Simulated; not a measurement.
MnNi3 under changes of volume

One of the cells (11.596 Å³/atom); the others are scaled copies at fixed shape and fractional positions:

```
CELL_PARAMETERS angstrom
3.59300 0.00000 0.00000
0.00000 3.59300 0.00000
0.00000 0.00000 3.59300
ATOMIC_POSITIONS crystal
Ni 0.50000 0.50000 0.00000
Ni 0.50000 0.00000 0.50000
Ni 0.00000 0.50000 0.50000
Mn 0.00000 0.00000 0.00000
```

```yaml
Program: an electronic-structure code
Functional: PBE
Potentials_or_basis: built-in PAW
Cutoff: "420 eV (not typed: the program's choice for these potentials)"
k_mesh: 7 × 7 × 7
Occupations: fermi-dirac, width 0.05 eV
Spin: collinear spin, ferromagnetic start
Starting_moments: "[1.0, 1.0, 1.0, 4.0] μB"
```

```csv
volume (Å³/atom),energy over the lowest point (meV/atom),pressure (GPa),moment (μB per cell)
10.900,?,?,?
11.132,1.98,3.1,4.74
11.364,0.00,-0.6,4.82
11.596,3.22,-4.0,4.88
11.828,11.10,-7.0,4.94
12.060,23.13,-9.6,4.99
12.292,38.83,-11.9,5.05
```

What does the run at 10.900 Å³/atom give?

Energy over the lowest point 9.74 meV/atom; pressure 7.4 GPa; moment 4.66 μB per cell.

Worked out: A Birch-Murnaghan fit of order 3 (a polynomial in V^(-2/3)) to the other rows has its minimum at 11.33 Å³/atom with B0 = V·E''(V) = 179 GPa and B' = 4.7. It gives 9.83 meV/atom at 10.900 Å³/atom, against the run's 9.74, and -dE/dV = 7.6 GPa, against 7.4. A parabola through the other rows of the moment, of slope 0.337 μB per Å³/atom there, extrapolates to 4.67 μB, against the run's 4.66.

Energies are extrapolated to zero smearing.

Time and hardware: 7 timed runs behind this (PBE single point; inputs of 4 atoms) needed 5.9 to 8.2 s of wall time each (median 6.7 s), on 2 threads of Arm Neoverse V1. Launch command: `dft run input.yaml --threads 2 --pin off --max-ram 5120MiB --backend cpu --events-out ev --progress --plain --runs-dir out`. The hosts were shared, and the program was a development build.
